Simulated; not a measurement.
## Where the states of ScSiAu lie

```yaml
crystal:
  lattice:
    - [4.21200, 0.00000, 0.00000]
    - [-2.10600, 3.64770, 0.00000]
    - [0.00000, 0.00000, 6.80300]
  atoms:
    - { symbol: Sc, position: [0.00000, 0.00000, 0.50000] }
    - { symbol: Sc, position: [0.00000, 0.00000, 0.00000] }
    - { symbol: Si, position: [0.33333, 0.66667, 0.29700] }
    - { symbol: Si, position: [0.33333, 0.66667, 0.70300] }
    - { symbol: Au, position: [0.66667, 0.33333, 0.21580] }
    - { symbol: Au, position: [0.66667, 0.33333, 0.78420] }
```

Conventional cell: a = 4.212 Å, b = 4.212 Å, c = 6.803 Å, α = 90.00°, β = 90.00°, γ = 120.00°. Sc (atom 1) has 6 Si at 2.80 Å and 6 Au at 3.11 Å as nearest neighbours. Sc (atom 2) has 6 Au at 2.84 Å and 6 Si at 3.16 Å as nearest neighbours. Around Si (atom 3) lie 3 Au at 2.49 Å and 1 Si at 2.76 Å and 3 Sc at 2.80 Å. Au (atom 5) is surrounded by 3 Si at 2.49 Å and 3 Sc at 2.84 Å.

The cell is COD entry 1510292, as deposited and not checked against the literature; nothing was relaxed.

Spin–orbit coupling is left out, though it moves levels of the heavy atoms by tenths of an eV or more.

Level of theory: DFT, PBE, all-electron LAPW, scalar-relativistic.

Settings: a Γ-centred 8×8×5 k mesh, Fermi–Dirac smearing of 0.05 eV, basis error target 1 meV/atom, no spin polarisation.

States per eV and cell, averaged over 0.6 eV, from -11.8 to 3.0 eV, with energies (bin centres) from the Fermi level; empty bins are left out. The partial columns, the largest 5 alone, are projections on Löwdin-orthogonalised atomic shells (those that the program's projection atoms carry: the occupied ones and, for some elements, an empty d or f shell; other empty shells have no column), summed over atoms of an element. Weights on diffuse s and p shells depend on that basis and aren't pure angular character.

| E (eV) | total | Au 5d | Sc 3d | Si 3p | Si 3s | Au 6s |
| --- | --- | --- | --- | --- | --- | --- |
| -11.6 | 0.00 | 0.00 | 0.00 | 0.00 | 0.00 | 0.00 |
| -11.0 | 0.58 | 0.02 | 0.01 | 0.02 | 0.24 | 0.12 |
| -10.4 | 1.11 | 0.09 | 0.03 | 0.05 | 0.56 | 0.18 |
| -9.8 | 2.28 | 0.32 | 0.12 | 0.11 | 1.29 | 0.27 |
| -9.2 | 1.65 | 0.32 | 0.13 | 0.13 | 0.76 | 0.24 |
| -8.6 | 1.04 | 0.29 | 0.11 | 0.06 | 0.51 | 0.06 |
| -7.4 | 1.58 | 0.64 | 0.08 | 0.46 | 0.03 | 0.23 |
| -6.8 | 7.76 | 5.24 | 0.32 | 1.41 | 0.05 | 0.47 |
| -6.2 | 13.21 | 11.21 | 0.42 | 0.97 | 0.05 | 0.37 |
| -5.6 | 7.88 | 6.91 | 0.22 | 0.40 | 0.06 | 0.15 |
| -5.0 | 3.50 | 2.38 | 0.20 | 0.37 | 0.19 | 0.16 |
| -4.4 | 2.55 | 1.45 | 0.25 | 0.32 | 0.27 | 0.13 |
| -3.8 | 2.42 | 0.92 | 0.28 | 0.66 | 0.18 | 0.20 |
| -3.2 | 2.27 | 0.53 | 0.38 | 0.89 | 0.13 | 0.15 |
| -2.6 | 3.21 | 0.48 | 0.64 | 1.62 | 0.12 | 0.08 |
| -2.0 | 3.49 | 0.42 | 0.97 | 1.72 | 0.09 | 0.05 |
| -1.4 | 2.50 | 0.22 | 1.05 | 0.76 | 0.04 | 0.07 |
| -0.8 | 2.62 | 0.16 | 1.28 | 0.63 | 0.05 | 0.09 |
| -0.2 | 0.34 | 0.03 | 0.21 | 0.07 | 0.00 | 0.00 |
| 0.4 | 5.89 | 0.43 | 4.17 | 0.74 | 0.10 | 0.09 |
| 1.0 | 4.56 | 0.15 | 3.59 | 0.37 | 0.05 | 0.07 |
| 1.6 | 6.39 | 0.19 | 5.11 | 0.47 | 0.13 | 0.08 |
| 2.2 | 5.91 | 0.18 | 4.07 | 0.54 | 0.39 | 0.23 |
| 2.8 | 5.67 | 0.16 | 3.57 | 0.76 | 0.44 | 0.22 |

(1) Which of the resolved shells contributes most within 0.3 eV of the Fermi level?

(2) Where is the centre of the filled Au 5d states between -14 eV and the top of the filled states?

## Answers

(1) Sc 3d, with 71 % of all states there; Si 3p follows with 14 %.

(2) -5.83 eV from the Fermi level.

Timing: the run behind this (6 atoms in its input) took 1.9 min (wall time) on 2 threads (processor not recorded). The program was a development build.
